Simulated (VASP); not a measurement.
Wanted: the native input for a VASP 6.6.1 run.

```
Task                   : relaxation of cell and atoms
Functional             : optB88-vdW
Potentials or basis    : VASP PAW PBE potentials, release 64 (Hf_pv, S)
Cutoff                 : 600 eV
k mesh                 : 8 × 8 × 5
Occupations            : fermi-dirac, width 0.05 eV
Spin                   : no spin polarisation
Further INCAR settings : ALGO = Normal; EDIFF = 1e-06; IBRION = 2; EDIFFG = -0.02; NSW = 40; ISIF = 3
```

The structure of HfS2 lies in POSCAR:

```
HfS2
1.0
    3.6396641800      0.0000000000      0.0000000000
   -1.8198320900      3.1520416411      0.0000000000
    0.0000000000      0.0000000000      6.0555624700
Hf S
1 2
Direct
    0.0000000000      0.0000000000      0.0000000000
    0.3333333333      0.6666666667      0.2360479500
    0.6666666667      0.3333333333      0.7639520500
```

The cell is a database's computed one.

These files were run (other wordings do the same):

INCAR

```
PREC = Accurate ; ENCUT = 600
EDIFF = 1E-6 ; ISMEAR = -1
SIGMA = 0.05 ; LREAL = F
LASPH = T ; NELM = 80
ALGO = Normal ; ISIF = 3
LWAVE = F ; LCHARG = F
GGA = BO ; LUSE_VDW = T
AGGAC = 0.0 ; PARAM1 = 0.1833333333
PARAM2 = 0.22 ; IBRION = 2
NSW = 40 ; EDIFFG = -0.02
```

KPOINTS

```
regular mesh
0
Gamma
  8 8 5
```

Potentials or basis: VASP PAW PBE potentials, release 64 (Hf_pv, S).

Launch:

```bash
$ cat potpaw_PBE.64/Hf_pv/POTCAR potpaw_PBE.64/S/POTCAR > POTCAR
$ mpirun -np 1 vasp_std > vasp.out
```

Results of the run:

- Relaxed volume: 22.46 Å³/atom
- Relaxed cell: a = 3.638 Å, b = 3.638 Å, c = 5.877 Å, α = 90.00°, β = 90.00°, γ = 120.00°
- Space group after relaxing (to 0.05 Å): P-3m1 (No. 164)
- Energy gained by relaxing: 4.4 meV/atom
- Ionic steps: 13
- Pressure after relaxing: 0.0 GPa
- Largest force after relaxing: 0.004 eV/Å
- Band gap on the k mesh: 1.05 eV, indirect (least direct gap 1.85 eV)

Caveat: the PAW data sets were made with another functional, which shifts forces and pressure a little; spin-orbit coupling is left out, which moves the levels of the heavy elements; an odd mesh through Γ misses points on the zone boundary, where band edges often lie.

Wall time 9.9 min on 1 thread of Intel(R) Xeon(R) 6975P-C (Granite Rapids), on a shared host, peak memory 0.48 GiB.
